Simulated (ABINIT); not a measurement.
Runs of ABINIT 10.8.3 (patched build) on NaBi. It takes space group P4/mmm (No. 123, tetragonal). The conventional cell has a = 3.405 Å, b = 3.405 Å, c = 4.867 Å, α = 90.00°, β = 90.00°, γ = 90.00°. Around Bi (site symmetry 4/mmm) lie 4 Bi at 3.41 Å and 8 Na at 3.42 Å. Na (site symmetry 4/mmm) is surrounded by 4 Na at 3.41 Å and 8 Bi at 3.42 Å. The cell is a database's computed one.

```tsv
level	potentials or basis	k mesh	cutoff (eV)	fine-grid cutoff	mesh quality	gap on the mesh (eV)	pressure (GPa)
LDA	JTH PAW LDA v2.0	5 × 5 × 4	1225	1836.77 eV	coarse	none	-1.0
r2SCAN	JTH PAW PBE v2.0	3 × 3 × 2	1306	1959.22 eV	coarse	none	(a)
LDA	JTH PAW LDA v2.0	6 × 6 × 5	1225	1836.77 eV	not flagged	none	-1.9
PBEsol	JTH PAW PBE v2.0	3 × 3 × 2	1088	1687.11 eV	coarse	none	0.0
PBEsol	JTH PAW PBE v2.0	6 × 6 × 5	1088	1687.11 eV	not flagged	none	(b)
```

Alike in all rows: task single point; no spin polarisation; cell as given; smearing fermi-dirac 0.05 eV.

Question: Fill in the values left out.

Answer: (a) 0.8; (b) -0.5.

Caveats: some runs use coarse meshes; spin-orbit coupling is left out, which moves the levels of the heavy elements; the PAW data sets were made with another functional, which shifts forces and pressure a little (some runs).

A k mesh can miss the band edges, and the runs leave out spin-orbit coupling on Bi.

A gap of «none» marks a metal or a gap under the smearing width.

Runs at the PBE level aren't shown here.

Wall times with 2 atoms in the input: PBEsol single point (2 runs), 24 to 86 s each; LDA single point (2 runs), 61 to 88 s each; r2SCAN single point, 90 s. They ran on one thread of Arm Neoverse V1. Launch command: `abinit run.abi > log 2>&1`. Each time covers all that its run computed. The hosts were shared, so the times are rough.
